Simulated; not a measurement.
Crystal: B2Ru.

```xyz
6
Lattice="2.8650 0.0000 0.0000 0.0000 4.6450 0.0000 0.0000 0.0000 4.0450" Properties=species:S:1:pos:R:3 pbc="T T T"
Ru    1.4325    2.3225    0.6100
Ru    0.0000    0.0000    3.4350
B     1.4325    3.2097    2.5848
B     1.4325    1.4353    2.5848
B     0.0000    0.8872    1.4602
B     0.0000    3.7578    1.4602
```

| Quantity | Value |
| --- | --- |
| Program | unnamed code |
| Task | relaxation of cell and atoms |
| Functional | PBEsol |
| Dispersion | D3(BJ) |
| Potentials or basis | built-in PAW |
| Cutoff | 420 eV (not typed: the program's choice for these potentials) |
| k mesh | 9 × 6 × 7 |
| Occupations | fermi-dirac, width 0.05 eV |
| Spin | no spin polarisation |

At the start: volume 8.97 Å³/atom.

Task: How do energy, volume and symmetry change on relaxing?

Result: It ends after 7 steps and the volume is 8.67 Å³/atom (-3.3 %); space group Pmmn (No. 59, to 0.05 Å).

Step by step:
| step | energy change (eV) | largest force (eV/Å) | volume (Å³) |
| --- | --- | --- | --- |
| 1 | 0.0000 | 0.4875 | 53.83 |
| 2 | -0.0731 | 0.3028 | 52.07 |
| 3 | -0.0806 | 0.1586 | 51.97 |
| 4 | -0.0822 | 0.0854 | 52.06 |
| 5 | -0.0834 | 0.0080 | 52.05 |
| 6 | -0.0834 | 0.0016 | 52.04 |
| 7 | -0.0815 | 0.0012 | 52.04 |

Final structure:
```
Ru B
1.0
     2.82729    0.00000    0.00000
     0.00000    4.59536    0.00000
     0.00000    0.00000    4.00565
Ru B
2 4
Direct
  0.50000 0.50000 0.15013
  0.00000 0.00000 0.84987
  0.50000 0.69571 0.63719
  0.50000 0.30429 0.63719
  0.00000 0.19571 0.36281
  0.00000 0.80429 0.36281
```

Caveat: the plane-wave basis is chosen anew once the cell has moved, so the energies of steps on either side of that aren't comparable; pairwise dispersion overbinds metals, which lowers pressure and volume; the PAW data sets come from PBE, with cores solved anew for the run's functional, which leaves a small shift of forces and pressure.

Timing: the PBEsol+D3(BJ) cell relaxation behind this (6 atoms in its input) took 2 min of wall time on 2 threads of Intel Xeon at 2.5 GHz (Skylake/Cascade Lake), with a peak memory of 0.44 GiB. The command was `dft run input.yaml --threads 2 --pin off --max-ram 5632MiB --backend cpu --events-out ev --progress --plain --runs-dir out`. The host was shared, and the program was a development build.
